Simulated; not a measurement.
**Single run: CaPb3**

Run with:

```bash
dft run input.yaml --threads 1 --pin off --max-ram 2560MiB --backend cpu --events-out ev --progress --plain --runs-dir out
```

input.yaml:

```yaml
crystal:
  lattice:
    - [9.24552463, 0.0, 0.0]
    - [0.0, 9.24552463, 0.0]
    - [0.0, 0.0, 9.24552463]
  atoms:
    - { symbol: Ca, position: [0.0, 0.0, 0.0] }
    - { symbol: Pb, position: [0.0, 0.5, 0.5] }
    - { symbol: Pb, position: [0.5, 0.0, 0.5] }
    - { symbol: Pb, position: [0.5, 0.5, 0.0] }
  symmetry: { tolerance: 0.0003 }
kpoints:
  mp_grid: { grid: [4, 4, 4], shift: [0, 0, 0] }
magnetization:
  spin_polarized: false
scf:
  occupations: { method: fermi_dirac }
  max_iter: 80
hamiltonian:
  pseudopotentials: { kind: paw }
  xc: r2scan
basis:
  ecutwfc: 500
output:
  forces: true
  stress: true
  eigenvalues: true
```

Origin of the cell: a database entry, scaled a little.

The smearing width isn't typed, so it takes its default of 0.1 eV.

Output (shortened):

```
Pseudopotentials: kind: paw
Pseudopotential: Ca, paw, valence charge 10, recommended cutoff 500 eV (meta_gga), Ca.paw
Pseudopotential: Pb, paw, valence charge 14, recommended cutoff 500 eV (meta_gga), Pb.paw
Functional definition: r2SCAN
  exchange = r2scan_x(k0 = k0, k1 = k1, a1 = a1)
  correlation = r2scan_c
Crystal: 4 atoms, lattice volume = 790.305 Å³
Basis set: ecut = 500 eV, 20005 PW (Γ), exchange–correlation on 288×288×288 points (64 copies of the dense FFT grid, shifted against one another)
Bands: 32, of which v1, the nominal top of the filled ones, is band 26 counted from 1 (25 counted from 0)
Symmetry: 48 space group operations
Space group: Pm-3m (ITA 221), of the structure as read, at distance tolerance 2.8e-3 Å
[… 7 lines left out …]
Initial density: superposition of atomic densities (neutral atoms: chi_scale 0, normalization atom), corrected by the library's trained network
Functional: x = r2scan, c = r2scan; τ floored in thin density (d = 2e-4 eV/Å³)
SCF iter   1: F=—  HF=-37572.638482 eV  Δρ=4.49e-3  dr2=1.11e0  dr2_τ=4.76e-3
SCF iter   2: F=—  HF=-37572.493484 eV  Δρ=1.50e-3  dr2=6.07e-2  dr2_τ=3.17e-3
SCF iter   3: F=—  HF=-37572.518247 eV  Δρ=1.07e-3  dr2=1.29e-2  dr2_τ=2.69e-4
SCF iter   4: F=—  HF=-37572.517390 eV  Δρ=3.51e-4  dr2=2.93e-3  dr2_τ=2.24e-5
[… 2 lines left out …]
SCF iter   7: F=—  HF=-37572.518042 eV  Δρ=1.09e-5  dr2=6.73e-6  dr2_τ=7.65e-8
SCF iter   8: F=—  HF=-37572.518044 eV  Δρ=5.20e-6  dr2=3.68e-7  dr2_τ=1.63e-8
SCF iter   9: F=—  HF=-37572.518044 eV  Δρ=2.76e-6  dr2=2.71e-7  dr2_τ=1.98e-9
SCF iter  10: F=-37572.518044 eV  HF=-37572.518044 eV  Δρ=9.18e-7  dr2=2.58e-8  dr2_τ=3.86e-10
SCF 1 converged in 10 iterations: F = -37572.518044 eV  dr2 = 2.58e-8
SCF converged after 10 iterations
Free energy (F): -37572.518044 eV
Harris-Foulkes:  -37572.518044 eV  (|F-HF|=5.73e-9)
Internal energy: -37571.743614 eV  (E = F + TS)
E sigma→0 (E₀):  -37572.130829 eV
Entropy (-TS):   -0.774430 eV (-193.607 meV/atom)
[… 18 lines left out …]
--- Forces (eV/Å), atoms counted from 1 ---
  atom   1  Ca    -0.000000    -0.000000    -0.000000
  atom   2  Pb     0.000000     0.000000     0.000000
  atom   3  Pb     0.000000    -0.000000    -0.000000
  atom   4  Pb     0.000000     0.000000    -0.000000
  max |Σ_I F_I| component: 0.0 eV/Å
--- Stress (GPa, compression-positive) ---
       -0.640897       0.000000       0.000000
        0.000000      -0.640897       0.000000
        0.000000       0.000000      -0.640897
  P = ⅓ Tr σ = -0.6409 GPa (-6.409 kbar)
```

Task: What is wrong with this input?

Result: It holds a lattice typed in bohr: `crystal.lattice` scaled. Self-consistency was reached. Its numbers aren't properties of the system.

The run took 71 s on 1 thread of Arm Neoverse V2, on a shared host, peak memory 2.2 GiB, from the program's own first density.
